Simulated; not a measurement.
**A point defect in InP**

The calculation used DFT PBE, scalar-relativistic, plane waves, PAW. (420 eV cutoff, 2×2×2 k-mesh, Gaussian smearing of 0.01 eV, collinear spin in charge +1 alone)

Host crystal, relaxed:

```
In P
1.0
     4.20747    0.00000    0.00000
    -2.10374    3.64378    0.00000
     0.00000    0.00000    6.90212
In P
2 2
Direct
  0.66667 0.33333 0.50010
  0.33333 0.66667 0.00010
  0.66667 0.33333 0.87490
  0.33333 0.66667 0.37490
```

Supercell of 48 atoms, rows in host cell vectors: 0 -2 -1; -2 0 -1; 2 2 -1. Atoms relax at the host's cell, keeping the symmetry that the supercell leaves at the site. The cell is small, so energies carry finite-size errors of tenths of an eV. The host's Kohn–Sham gap is 0.50 eV. Atoms are taken from and returned to the elements' standard states. Charged cells are corrected for image charges with the computed static dielectric tensor (mean 14.2) and aligned with the host's potential at far atoms (alignment terms reach 0.11 eV). No band-filling term is added, and the Fermi level counts from the host's valence band top.

Spin-orbit coupling is left out, which matters for the bands and energies of heavy elements.

The defect is a foreign atom on an In site at (0.667, 0.333, 0.500) of the host cell.

```tsv
charge	E_f at the valence band top (eV)	over the neutral state (eV)	moment (μB)	largest move (Å)	atoms near the site
+2	1.43	-0.08	0.00	0.09	3 P at 2.66 Å, 1 P at 2.67 Å
+1	1.27	-0.24	0.75	0.13	3 P at 2.71 Å, 1 P at 2.72 Å
0	1.51	0.00	0.00	0.19	3 P at 2.76 Å, 1 P at 2.78 Å
```

Among the charges computed the stable one is +1 at the valence band top, changing to 0 at 0.24 eV. In charge +2 the extra carrier would gain by moving to a band edge of the host, so it isn't bound in the gap. In charge +2, +1 the cell has partly filled bands: a level of the defect may be part filled, the carrier may sit in the host's bands, or levels may cross between the k points, so transitions that involve it are doubtful. Fractional moments come from partly filled bands of the small cell.

Problem. Which element is it? Judge by the nearest distance in charge 0 and covalent radii.
A. K
B. Bi
C. N
D. Zn
E. Co

Solution. B. The nearest neighbour is P at 2.76 Å, and the summed covalent radii with P are 2.55 Å for Bi, 2.33 Å for Co, 3.10 Å for K, 1.78 Å for N, 2.29 Å for Zn, so Bi fits best. Bonds can miss such sums by a tenth of an ångström or more.

Cost: 4 runs of about 56 core-minutes in all, on Arm Neoverse V2 (shared hosts).